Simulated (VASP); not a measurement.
# Zn (Im-3m) in VASP: notebook, part 2 of 2

VASP 6.6.1. The steps go on from the part before.

### Step 4. Equation of state, PBEsol, 15.14 Å³/atom (volume scaled by 0.98)

Contents of INCAR:

```
PREC = Accurate ; ENCUT = 520
EDIFF = 1E-7 ; ISMEAR = -1
SIGMA = 0.05 ; LREAL = False
LASPH = True ; NELM = 80
ALGO = Normal ; ISIF = 2
LWAVE = False ; LCHARG = False
GGA = PS ; NBANDS = 12
```

Contents of KPOINTS:

```
regular mesh
0
Gamma
  12 12 12
```

Contents of POSCAR:

```
Zn
1.0
   -1.5585062330      1.5585062330      1.5585062330
    1.5585062330     -1.5585062330      1.5585062330
    1.5585062330      1.5585062330     -1.5585062330
Zn
1
Direct
    0.0000000000      0.0000000000      0.0000000000
```

The run is started by

```
$ cat potpaw_PBE.64/Zn/POTCAR > POTCAR
$ mpirun -np 1 vasp_std > vasp.out
```

Run time: 13 s. Hardware: 1 thread of Intel Xeon Platinum 8375C at 2.90GHz (Ice Lake), shared host; peak memory 0.13 GiB.

Results (log left out):

| Property | Result |
| --- | --- |
| Free energy | -1.4780 eV |
| Pressure | -3.8 GPa |
| Band gap on the k mesh | none (metal or under the smearing width) |

Caveat: the PAW data sets were made with another functional, which shifts forces and pressure a little.

### Step 5. Equation of state, PBEsol, 15.76 Å³/atom (volume scaled by 1.02)

INCAR is that of step 4.

KPOINTS is that of step 4.

Contents of POSCAR:

```
Zn
1.0
   -1.5794282763      1.5794282763      1.5794282763
    1.5794282763     -1.5794282763      1.5794282763
    1.5794282763      1.5794282763     -1.5794282763
Zn
1
Direct
    0.0000000000      0.0000000000      0.0000000000
```

The run is started by

```
$ cat potpaw_PBE.64/Zn/POTCAR > POTCAR
$ mpirun -np 1 vasp_std > vasp.out
```

Run time: 14 s. Hardware: 1 thread of Intel Xeon Platinum 8375C at 2.90GHz (Ice Lake), shared host; peak memory 0.13 GiB.

It converged, with:

- Free energy: -1.4592 eV
- Pressure: -5.9 GPa
- Band gap on the k mesh: none (metal or under the smearing width)

Caveat: the PAW data sets were made with another functional, which shifts forces and pressure a little.

### Step 6. Equation of state, PBEsol, 16.07 Å³/atom (volume scaled by 1.04)

INCAR is that of step 5.

KPOINTS is that of step 5.

Contents of POSCAR:

```
Zn
1.0
   -1.5896845915      1.5896845915      1.5896845915
    1.5896845915     -1.5896845915      1.5896845915
    1.5896845915      1.5896845915     -1.5896845915
Zn
1
Direct
    0.0000000000      0.0000000000      0.0000000000
```

Potentials or basis: VASP PAW PBE potentials, release 64 (Zn).

The run is started by

```
$ cat potpaw_PBE.64/Zn/POTCAR > POTCAR
$ mpirun -np 1 vasp_std > vasp.out
```

Run time: 16 s. Hardware: 1 thread of Intel Xeon Platinum 8375C at 2.90GHz (Ice Lake), shared host; peak memory 0.13 GiB.

The run converged. Its results:

* Free energy: -1.4470 eV
* Pressure: -6.7 GPa
* Band gap on the k mesh: none (metal or under the smearing width)

Caveat: the PAW data sets were made with another functional, which shifts forces and pressure a little.

### Step 7. Equation of state, PBEsol, 16.38 Å³/atom (volume scaled by 1.06)

INCAR is that of step 6.

KPOINTS is that of step 6.

Contents of POSCAR:

```
Zn
1.0
   -1.5998102441      1.5998102441      1.5998102441
    1.5998102441     -1.5998102441      1.5998102441
    1.5998102441      1.5998102441     -1.5998102441
Zn
1
Direct
    0.0000000000      0.0000000000      0.0000000000
```

The run is started by

```
$ cat potpaw_PBE.64/Zn/POTCAR > POTCAR
$ mpirun -np 1 vasp_std > vasp.out
```

Run time: 18 s. Hardware: 1 thread of Intel Xeon Platinum 8375C at 2.90GHz (Ice Lake), shared host; peak memory 0.14 GiB.

Results (log left out):

```yaml
Free_energy: -1.4334 eV
Pressure: -7.5 GPa
Band_gap_on_the_k_mesh: none (metal or under the smearing width)
```

Caveat: the PAW data sets were made with another functional, which shifts forces and pressure a little.

### Step 8. Equation of state, PBEsol

Potentials or basis: VASP PAW PBE potentials, release 64 (Zn).

This step only gathers the single runs of the series.

Results:

```
Equilibrium volume : 14.33 Å³/atom (rough: see the caveat)
Bulk modulus       : 78 GPa (rough)
```

Energy against volume, from the lowest point:
```tsv
volume (Å³/atom)	energy (meV/atom)
14.524	0.00
14.833	3.45
15.142	9.51
15.451	17.87
15.760	28.27
16.069	40.45
16.378	54.11
```

Caveat: the minimum lies near or beyond the end of the volumes run; the PAW data sets were made with another functional, which shifts forces and pressure a little.

### Step 9. Equation of state, PBE, 14.52 Å³/atom (volume scaled by 0.94)

Contents of INCAR:

```
SYSTEM = Zn
  PREC = Accurate
  ENCUT = 520
  EDIFF = 1E-7
  ISMEAR = -1
  SIGMA = 0.05
  LREAL = .FALSE.
  LASPH = .TRUE.
  NELM = 60
  ALGO = Normal
  ISIF = 2
  LWAVE = .FALSE.
  LCHARG = .FALSE.
  GGA = PE
  NBANDS = 12
```

Contents of KPOINTS:

```
Automatic mesh
0
G
  12 12 12
  0 0 0
```

Contents of POSCAR:

```
Zn
1.0
   -1.5370068493      1.5370068493      1.5370068493
    1.5370068493     -1.5370068493      1.5370068493
    1.5370068493      1.5370068493     -1.5370068493
Zn
1
Direct
    0.0000000000      0.0000000000      0.0000000000
```

Potentials or basis: VASP PAW PBE potentials, release 64 (Zn).

The run is started by

```
$ cat potpaw_PBE.64/Zn/POTCAR > POTCAR
$ mpirun -np 1 vasp_std > vasp.out
```

It took 7.6 s on 1 thread of AMD EPYC 9R45 (Zen 5), shared host; peak memory 0.09 GiB.

It converged, with:

```
Free energy            : -1.0069 eV
Pressure               : 4.3 GPa
Band gap on the k mesh : none (metal or under the smearing width)
```

### Step 10. Equation of state, PBE, 14.83 Å³/atom (volume scaled by 0.96)

Contents of INCAR:

```
  PREC = Accurate
  ENCUT = 520
  EDIFF = 1E-7
  ISMEAR = -1
  SIGMA = 0.05
  LREAL = False
  LASPH = True
  NELM = 100
  ALGO = Normal
  ISIF = 2
  LWAVE = False
  LCHARG = False
  GGA = PE
  NBANDS = 12
```

Contents of KPOINTS:

```
regular mesh
0
Gamma
  12 12 12
```

Contents of POSCAR:

```
Zn
1.0
   -1.5478311978      1.5478311978      1.5478311978
    1.5478311978     -1.5478311978      1.5478311978
    1.5478311978      1.5478311978     -1.5478311978
Zn
1
Direct
    0.0000000000      0.0000000000      0.0000000000
```

The run is started by

```
$ cat potpaw_PBE.64/Zn/POTCAR > POTCAR
$ mpirun -np 1 vasp_std > vasp.out
```

Run time: 7.8 s. Hardware: 1 thread of AMD EPYC 9R45 (Zen 5), shared host; peak memory 0.09 GiB.

It converged, with:

| Property | Result |
| --- | --- |
| Free energy | -1.0137 eV |
| Pressure | 2.7 GPa |
| Band gap on the k mesh | none (metal or under the smearing width) |

### Step 11. Equation of state, PBE, 15.14 Å³/atom (volume scaled by 0.98)

Contents of INCAR:

```
SYSTEM = Zn
PREC = Accurate
ENCUT = 520
EDIFF = 1E-7
ISMEAR = -1
SIGMA = 0.05
LREAL = .False.
LASPH = .True.
NELM = 100
ALGO = Normal
ISIF = 2
LWAVE = .False.
LCHARG = .False.
GGA = PE
NBANDS = 12
```

Contents of KPOINTS:

```
regular mesh
0
Gamma
  12 12 12
  0 0 0
```

Contents of POSCAR:

```
Zn
1.0
   -1.5585062330      1.5585062330      1.5585062330
    1.5585062330     -1.5585062330      1.5585062330
    1.5585062330      1.5585062330     -1.5585062330
Zn
1
Direct
    0.0000000000      0.0000000000      0.0000000000
```

The run is started by

```
$ cat potpaw_PBE.64/Zn/POTCAR > POTCAR
$ mpirun -np 1 vasp_std > vasp.out
```

Wall time 6.5 s (1 thread of AMD EPYC 9R45 (Zen 5), shared host); peak memory 0.09 GiB.

It converged, with:

- Free energy: -1.0174 eV
- Pressure: 1.2 GPa
- Band gap on the k mesh: none (metal or under the smearing width)

### Step 12. Equation of state, PBE, 15.76 Å³/atom (volume scaled by 1.02)

Contents of INCAR:

```
SYSTEM = Zn
  PREC = Accurate
  ENCUT = 520
  EDIFF = 1E-7
  ISMEAR = -1
  SIGMA = 0.05
  LREAL = .False.
  LASPH = .True.
  NELM = 100
  ALGO = Normal
  ISIF = 2
  LWAVE = .False.
  LCHARG = .False.
  GGA = PE
  NBANDS = 12
```

Contents of KPOINTS:

```
Automatic mesh
0
Gamma
  12 12 12
  0 0 0
```

Contents of POSCAR:

```
Zn
1.0
   -1.5794282763      1.5794282763      1.5794282763
    1.5794282763     -1.5794282763      1.5794282763
    1.5794282763      1.5794282763     -1.5794282763
Zn
1
Direct
    0.0000000000      0.0000000000      0.0000000000
```

Potentials or basis: VASP PAW PBE potentials, release 64 (Zn).

The run is started by

```
$ cat potpaw_PBE.64/Zn/POTCAR > POTCAR
$ mpirun -np 1 vasp_std > vasp.out
```

Wall time 7.3 s (1 thread of AMD EPYC 9R45 (Zen 5), shared host); peak memory 0.09 GiB.

Results (log left out):

```yaml
Free_energy: -1.0172 eV
Pressure: -1.2 GPa
Band_gap_on_the_k_mesh: none (metal or under the smearing width)
```

### Step 13. Equation of state, PBE, 16.07 Å³/atom (volume scaled by 1.04)

Contents of INCAR:

```
PREC     = Accurate       # precision mode
ENCUT    = 520            # plane-wave cutoff, eV
EDIFF    = 1E-7           # SCF threshold, eV
ISMEAR   = -1             # smearing method
SIGMA    = 0.05           # smearing width, eV
LREAL    = F              # projectors in reciprocal space
LASPH    = T              # aspherical terms in the spheres
NELM     = 100            # most SCF steps
ALGO     = Normal         # electronic algorithm
ISIF     = 2              # what is computed and relaxed
LWAVE    = F              # write WAVECAR
LCHARG   = F              # write CHGCAR
GGA      = PE             # functional
NBANDS   = 12             # bands
```

Contents of KPOINTS:

```
Automatic mesh
0
Gamma
  12 12 12
```

Contents of POSCAR:

```
Zn
1.0
   -1.5896845915      1.5896845915      1.5896845915
    1.5896845915     -1.5896845915      1.5896845915
    1.5896845915      1.5896845915     -1.5896845915
Zn
1
Direct
    0.0000000000      0.0000000000      0.0000000000
```

The run is started by

```
$ cat potpaw_PBE.64/Zn/POTCAR > POTCAR
$ mpirun -np 1 vasp_std > vasp.out
```

Run time: 6.9 s. Hardware: 1 thread of AMD EPYC 9R45 (Zen 5), shared host; peak memory 0.09 GiB.

Results (log left out):

- Free energy: -1.0138 eV
- Pressure: -2.2 GPa
- Band gap on the k mesh: none (metal or under the smearing width)

### Step 14. Equation of state, PBE, 16.38 Å³/atom (volume scaled by 1.06)

Contents of INCAR:

```
PREC = Accurate
ENCUT = 520
EDIFF = 1E-7
ISMEAR = -1
SIGMA = 0.05
LREAL = False
LASPH = True
NELM = 80
ALGO = Normal
ISIF = 2
LWAVE = False
LCHARG = False
GGA = PE
NBANDS = 12
```

Contents of KPOINTS:

```
regular mesh
0
Gamma
  12 12 12
```

Contents of POSCAR:

```
Zn
1.0
   -1.5998102441      1.5998102441      1.5998102441
    1.5998102441     -1.5998102441      1.5998102441
    1.5998102441      1.5998102441     -1.5998102441
Zn
1
Direct
    0.0000000000      0.0000000000      0.0000000000
```

The run is started by

```
$ cat potpaw_PBE.64/Zn/POTCAR > POTCAR
$ mpirun -np 1 vasp_std > vasp.out
```

Run time: 9.2 s. Hardware: 1 thread of AMD EPYC 9R45 (Zen 5), shared host; peak memory 0.1 GiB.

The run converged. Its results:

```yaml
Free_energy: -1.0087 eV
Pressure: -3.1 GPa
Band_gap_on_the_k_mesh: none (metal or under the smearing width)
```

### Step 15. Equation of state, PBE

Potentials or basis: VASP PAW PBE potentials, release 64 (Zn).

No new run: the results of the series are fitted here.

What came out:

```yaml
Equilibrium_volume: 15.43 Å³/atom
Bulk_modulus: 61 GPa
Pressure_derivative_of_the_bulk_modulus: "5.1 (rough: it moves with the points fitted)"
```

Energy against volume, from the lowest point:
```csv
volume (Å³/atom),energy (meV/atom)
14.524,11.56
14.833,4.83
15.142,1.09
15.451,0.00
15.760,1.28
16.069,4.67
16.378,9.84
```
